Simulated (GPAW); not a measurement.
Crystal: AlRh.

```
Rh Al
1.0
     2.97732    0.00000    0.00000
     0.00000    2.97732    0.00000
     0.00000    0.00000    2.97732
Rh Al
1 1
Direct
  0.50000 0.50000 0.50000
  0.00000 0.00000 0.00000
```

The cell comes from a database or a generator and needn't be the stable form of this composition.

Base run:

| Quantity | Value |
| --- | --- |
| Program | GPAW 26.7.0 |
| Functional | RPBE |
| Potentials or basis | the program's PAW data sets (release 1.2.1) made for this functional |
| Cutoff | 600 eV |
| Basis | pw |
| k mesh | 9 × 9 × 9 |
| Occupations | fermi-dirac, width 0.05 eV |
| Spin | no spin polarisation |

Its results: pressure 10.5 GPa.

Task: After a change of settings the same cell gave: pressure 9.5 GPa. Which change was it?
A. functional from RPBE to PBEsol; potentials or basis from the program's PAW data sets (release 1.2.1) made for this functional to PAW data sets generated in the run's folder for this functional
B. functional from RPBE to revPBE
C. functional from RPBE to BLYP; potentials or basis from the program's PAW data sets (release 1.2.1) made for this functional to PAW data sets generated in the run's folder for this functional
D. functional from RPBE to r2SCAN; potentials or basis from the program's PAW data sets (release 1.2.1) made for this functional to GPAW PAW data sets (gpaw-data 1.2.1)

Result: B.

Runs at the PBE level aren't shown here.

Timing: 6 timed runs behind this (inputs of 2 atoms) took 35 to 94 s of wall time each (median 39 s), on one thread of Arm Neoverse V1. For example: revPBE band structure, 38 s; RPBE band structure, 38 s; PBEsol band structure, 39 s; BLYP band structure, 51 s; r2SCAN band structure, 94 s. Each time covers all that its run computed. The hosts were shared with other jobs.
